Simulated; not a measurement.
Runs of the program on InTe. Symmetry: Fm-3m, No. 225, cubic system. The conventional cell has a = 6.160 Å, b = 6.160 Å, c = 6.160 Å, α = 90.00°, β = 90.00°, γ = 90.00°. Te (site symmetry m-3m) is surrounded by 6 In at 3.08 Å. In (site symmetry m-3m) has 6 Te at 3.08 Å as nearest neighbours.

| task | level | cell | k mesh | q mesh | points for each segment of the path | atoms under strain | gap on the mesh (eV) | pressure (GPa) | relaxed volume (Å³/atom) |
| --- | --- | --- | --- | --- | --- | --- | --- | --- | --- |
| phonons | LDA | as given | 6 × 6 × 6 | 2 × 2 × 2 | 8 | - | none | - | - |
| relaxation of cell and atoms | BLYP+D4 | relaxed | 8 × 8 × 8 | - | - | - | - | 0.0 | 30.85 |
| relaxation of cell and atoms | BLYP+D3(BJ) | relaxed | 8 × 8 × 8 | - | - | - | - | 0.0 | (a) |
| elastic constants | LDA | as given | 6 × 6 × 6 | - | - | relaxed | none | -1.4 | - |

Alike in all rows: potentials or basis built-in PAW; no spin polarisation; cutoff (eV) 420; smearing fermi-dirac 0.05 eV.

Estimate the missing entries.

(a) 30.23.

Caveats: the PAW data sets come from PBE, with cores solved anew for the run's functional, which leaves a small shift of forces and pressure; the plane-wave basis is chosen anew once the cell has moved, so the energies of steps on either side of that aren't comparable (some runs); the elastic tensor has a negative eigenvalue, so either the cell is unstable as it stands or the mesh is too thin (some runs).

A k mesh can miss the band edges, and the runs leave out spin-orbit coupling on In, Te.

A gap of «none» marks a metal or a gap under the smearing width.

Runs at the PBE level aren't shown here.

Wall times: BLYP+D3(BJ) cell relaxation (2 atoms), 3.9 s; BLYP+D4 cell relaxation (2 atoms), 4.7 s; LDA elastic-constant run (2 atoms), 5.6 s; LDA phonon run, 24 s. They ran on 2 threads of Arm Neoverse V1. Launch command: `dft run input.yaml --threads 2 --pin off --max-ram 5632MiB --backend cpu --events-out ev --progress --plain --runs-dir out`. Each time covers all that its run computed. The hosts were shared, and the program was a development build.
